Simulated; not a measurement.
**PtRh: a first look**

Aim: a quick single point of PtRh as listed.

Method: DFT r2SCAN, scalar-relativistic, plane waves, PAW.

**1. Starting point**

The structure is trigonal, space group R-3m (No. 166). The conventional cell has a = 2.741 Å, b = 2.741 Å, c = 13.429 Å, α = 90.00°, β = 90.00°, γ = 120.00°. Around Rh (site symmetry -3m) lie 6 Rh at 2.74 Å and 6 Pt at 2.74 Å. Around Pt (site symmetry -3m) lie 6 Pt at 2.74 Å and 6 Rh at 2.74 Å.

Structure file:

```
Rh Pt
1.0
     1.37026    0.79112    4.47624
    -1.37026    0.79112    4.47624
     0.00000   -1.58224    4.47624
Rh Pt
1 1
Direct
  0.50000 0.50000 0.50000
  0.00000 0.00000 0.00000
```

Source of the structure: the Materials Project (structure only).

**2. Probe: one point at the start**

input.yaml reads:

```yaml
crystal:
  lattice:
    - [1.370260657, 0.7911203592, 4.4762400203]
    - [-1.370260657, 0.7911203592, 4.4762400203]
    - [0.0, -1.5822407183, 4.4762400203]
  atoms:
    - { symbol: Rh, position: [0.5, 0.5, 0.5] }
    - { symbol: Pt, position: [0.0, 0.0, 0.0] }
basis:
  ecutwfc: 500
kpoints:
  mp_grid: { grid: [9, 9, 9] }
hamiltonian:
  xc: r2scan
scf:
  occupations: { method: gaussian, width: 0.1 }
output:
  forces: true
  stress: true
  eigenvalues: true
```

What it wrote, shortened:

```text
[...]
SCF converged after 8 iterations
Free energy (F): -18952.081785 eV
[...]
E sigma→0 (E₀):  -18952.073771 eV
Entropy (-TS):   -0.016028 eV (-8.014 meV/atom)
Fermi energy:    22.440449 eV
[...]
--- Forces (eV/Å), atoms counted from 1 ---
  atom   1  Rh     0.00000000     0.00000000    -0.00000000
  atom   2  Pt     0.00000000     0.00000000    -0.00000000
[...]
--- Stress (GPa, compression-positive) ---
       -0.251825       0.000000       0.000000
        0.000000      -0.251825      -0.000000
        0.000000      -0.000000      -2.474668
  P = ⅓ Tr σ = -0.9928 GPa (-9.928 kbar)
--- Band table (eV; the first three rows and the last of 85) ---
  k-point 0: bands = ["-78.4248", "-58.3659", "-32.0760", "-31.8016", "-31.8016", "-25.4676", "-25.1750", "-25.1750", "12.7495", "15.6746", "18.3596", "18.3596", "19.0229", "19.2093", "19.2093", "21.0623", "21.0623", "22.6917", "22.7640", "22.7640", "30.0311", "37.7837"]
[...]
```

Run time: 12 s. Hardware: 1 thread of an Arm CPU, shared host; peak memory 0.4 GiB.

**3. A reference point on a finer mesh**

input.yaml, as its differences from that of step 2:

```diff
@@ -11,3 +11,3 @@
 kpoints:
-  mp_grid: { grid: [9, 9, 9] }
+  mp_grid: { grid: [21, 21, 21] }
 hamiltonian:
@@ -15,3 +15,3 @@
 scf:
-  occupations: { method: gaussian, width: 0.1 }
+  occupations: { method: gaussian, width: 0.15 }
 output:
```

What it wrote:

```text
Warning: RAYON_NUM_THREADS=1 ignored (pool sized by the plan → 1); use --threads N
basis.fft_grid_basis auto: the FFT boxes are laid along the combinations [[1, 0, -1], [0, 1, -1], [0, 0, 1]] of the cell's own vectors, 2.741, 2.741 and 4.748 Å long. The dense box has 20×20×36 points. Along the cell's own vectors, as sized, it would have 36×36×36, 3.24 times as many. Of the 12 symmetry operations that the crystal satisfies within crystal.symmetry.tolerance (time reversal apart; of a slab, those that keep its plane) the dense box along the cell's own vectors carries 12, and the one as laid loses 8 of those. basis.fft_grid_basis: typed keeps the cell's own vectors: state it where this run's energies or levels are differenced outside the engine with another run's, or held beside a run that keeps those vectors.
Engine: dft, aarch64-unknown-linux-gnu
Pseudopotentials: kind: paw
Pseudopotential: Rh, paw, valence charge 17, recommended cutoff 500 eV (meta_gga), Rh.paw
Pseudopotential: Pt, paw, valence charge 18, recommended cutoff 500 eV (meta_gga), Pt.paw
Functional definition: r2SCAN
  parameter k0 = 0.174
  parameter k1 = 0.065
  parameter a1 = 4.9479
  exchange = r2scan_x(k0 = k0, k1 = k1, a1 = a1)
  correlation = r2scan_c
Crystal: 2 atoms, lattice volume = 29.115 Å³
Basis set: ecut = 500 eV, 707 PW (Γ), FFT grids on a1−a3, a2−a3, a3, exchange–correlation on 80×80×144 points (64 copies of the dense FFT grid, shifted against one another)
Bands: 22, of which v1, the nominal top of the filled ones, is band 18 counted from 1 (17 counted from 0)
Symmetry: 12 space group operations
Space group: R-3m (ITA 166), of the structure as read, at distance tolerance 3.1e-5 Å
k-points: 891 of 9261
Non-local potential: Rh, projectors of the file, l = 0: 3, l = 1: 2, l = 2: 2, l = 3: 1
Non-local potential: Pt, projectors of the file, l = 0: 3, l = 1: 2, l = 2: 2, l = 3: 1
PAW form: soft (Blöchl's): semilocal exchange-correlation on the pseudo side does not see the compensation charge
PAW frozen core: Rh, regenerated for the run's functional (the file was generated under x = pbe(κ = 0.804, μ = 0.2195149727645171), c = pbe(β = 0.06672455060314922))
PAW frozen core: Pt, regenerated for the run's functional (the file was generated under x = pbe(κ = 0.804, μ = 0.2195149727645171), c = pbe(β = 0.06672455060314922))
PAW one-centre angular grid: Rh, 590 points (default); XC on 160 Gauss nodes
PAW one-centre angular grid: Pt, 590 points (default); XC on 160 Gauss nodes
Initial density: superposition of atomic densities (neutral atoms: chi_scale 0, normalization atom), corrected by the library's trained network
Initial wavefunctions: pseudopotential atomic-orbital guess
Functional: x = r2scan, c = r2scan; τ floored in thin density (d = 2e-4 eV/Å³)
SCF iter   1: F=—  HF=-18952.068715 eV  |F-HF|=—  |Δ(HF+E_count)|=         —  Δρ=1.56e-2  dr2=8.03e-2  dr2_τ=2.63e-2  ethr=1.77e-3  ⟨swp⟩=5.1  Hψ=81342  notcnv=0
preconditioner: auto → Kerker (q_TF=auto, 2.813 Å⁻¹)  [metal: Δε(μ)=0.001 eV  Ē_g=9.754 eV  σ=0.150 eV  W_gap=0.01  n_scr=16 (ndim 8)  ℏωp=30.0 eV  f_vac=0.000  D(μ)=3.23/eV (n_scr^D=36)]
SCF iter   2: F=—  HF=-18952.086617 eV  |F-HF|=—  |Δ(HF+E_count)|=   1.79e-2  Δρ=1.03e-2  dr2=4.17e-2  dr2_τ=7.47e-3  ethr=2.29e-4  ⟨swp⟩=1.4  Hψ=29505  notcnv=0
SCF iter   3: F=—  HF=-18952.084579 eV  |F-HF|=—  |Δ(HF+E_count)|=   2.04e-3  Δρ=5.27e-3  dr2=3.56e-3  dr2_τ=5.25e-4  ethr=1.19e-4  ⟨swp⟩=1.0  Hψ=19598  notcnv=0
SCF iter   4: F=—  HF=-18952.085417 eV  |F-HF|=—  |Δ(HF+E_count)|=   8.38e-4  Δρ=8.72e-4  dr2=1.83e-4  dr2_τ=2.25e-5  ethr=1.02e-5  ⟨swp⟩=2.0  Hψ=27113  notcnv=0
SCF iter   5: F=—  HF=-18952.085509 eV  |F-HF|=—  |Δ(HF+E_count)|=   9.19e-5  Δρ=2.83e-4  dr2=2.07e-5  dr2_τ=1.16e-6  ethr=5.24e-7  ⟨swp⟩=2.7  Hψ=32727  notcnv=0
SCF iter   6: F=—  HF=-18952.085543 eV  |F-HF|=—  |Δ(HF+E_count)|=   3.43e-5  Δρ=1.17e-4  dr2=4.60e-6  dr2_τ=3.07e-7  ethr=5.91e-8  ⟨swp⟩=2.0  Hψ=27969  notcnv=0
SCF iter   7: F=—  HF=-18952.085545 eV  |F-HF|=—  |Δ(HF+E_count)|=   1.88e-6  Δρ=3.56e-5  dr2=5.63e-7  dr2_τ=3.70e-8  ethr=1.32e-8  ⟨swp⟩=2.0  Hψ=27978  notcnv=0
```

Wall time 90 s (1 thread of an Arm CPU, shared host).

The run hit its time limit, so its numbers aren't used.

**4. A reference point on a finer mesh**

input.yaml, as its differences from that of step 3:

```diff
@@ -11,3 +11,3 @@
 kpoints:
-  mp_grid: { grid: [21, 21, 21] }
+  mp_grid: { grid: [24, 24, 24] }
 hamiltonian:
```

What it wrote:

```text
Warning: RAYON_NUM_THREADS=1 ignored (pool sized by the plan → 1); use --threads N
basis.fft_grid_basis auto: the FFT boxes are laid along the combinations [[1, 0, -1], [0, 1, -1], [0, 0, 1]] of the cell's own vectors, 2.741, 2.741 and 4.748 Å long. The dense box has 20×20×36 points. Along the cell's own vectors, as sized, it would have 36×36×36, 3.24 times as many. Of the 12 symmetry operations that the crystal satisfies within crystal.symmetry.tolerance (time reversal apart; of a slab, those that keep its plane) the dense box along the cell's own vectors carries 12, and the one as laid loses 8 of those. basis.fft_grid_basis: typed keeps the cell's own vectors: state it where this run's energies or levels are differenced outside the engine with another run's, or held beside a run that keeps those vectors.
[... 10 set-up lines as earlier in the session ...]
Crystal: 2 atoms, lattice volume = 29.115 Å³
Basis set: ecut = 500 eV, 707 PW (Γ), FFT grids on a1−a3, a2−a3, a3, exchange–correlation on 80×80×144 points (64 copies of the dense FFT grid, shifted against one another)
Bands: 22, of which v1, the nominal top of the filled ones, is band 18 counted from 1 (17 counted from 0)
[... 2 set-up lines as earlier in the session ...]
k-points: 1313 of 13824
[... 10 set-up lines as earlier in the session ...]
SCF iter   1: F=—  HF=-18952.068322 eV  |F-HF|=—  |Δ(HF+E_count)|=         —  Δρ=1.57e-2  dr2=8.28e-2  dr2_τ=2.64e-2  ethr=1.77e-3  ⟨swp⟩=5.1  Hψ=120026  notcnv=0
preconditioner: auto → Kerker (q_TF=auto, 2.813 Å⁻¹)  [metal: Δε(μ)=0.001 eV  Ē_g=9.750 eV  σ=0.150 eV  W_gap=0.00  n_scr=16 (ndim 8)  ℏωp=30.0 eV  f_vac=0.000  D(μ)=3.23/eV (n_scr^D=36)]
SCF iter   2: F=—  HF=-18952.086148 eV  |F-HF|=—  |Δ(HF+E_count)|=   1.78e-2  Δρ=1.05e-2  dr2=4.37e-2  dr2_τ=7.81e-3  ethr=2.37e-4  ⟨swp⟩=1.3  Hψ=43103  notcnv=0
SCF iter   3: F=—  HF=-18952.083996 eV  |F-HF|=—  |Δ(HF+E_count)|=   2.15e-3  Δρ=5.29e-3  dr2=3.59e-3  dr2_τ=5.24e-4  ethr=1.25e-4  ⟨swp⟩=1.0  Hψ=28881  notcnv=0
SCF iter   4: F=—  HF=-18952.084834 eV  |F-HF|=—  |Δ(HF+E_count)|=   8.39e-4  Δρ=8.54e-4  dr2=1.77e-4  dr2_τ=2.27e-5  ethr=1.03e-5  ⟨swp⟩=2.0  Hψ=39905  notcnv=0
Error: SIGTERM received: cancelled by the caller after 4 completed SCF iterations
```

Wall time 64 s (1 thread of an Arm CPU, shared host).

It was stopped at the time limit.

**5. What came out**

| quantity | value |
| --- | --- |
| probe | converged |
| ref-p | timeout |
| ref-b | timeout |
| probe: pressure, largest force, gap | -1.0 GPa, 0.00 eV/Å, none (metal) |

What this shows: Only the probe's values stand, at the starting geometry and on a coarse mesh. The runs treat Pt without spin-orbit coupling.
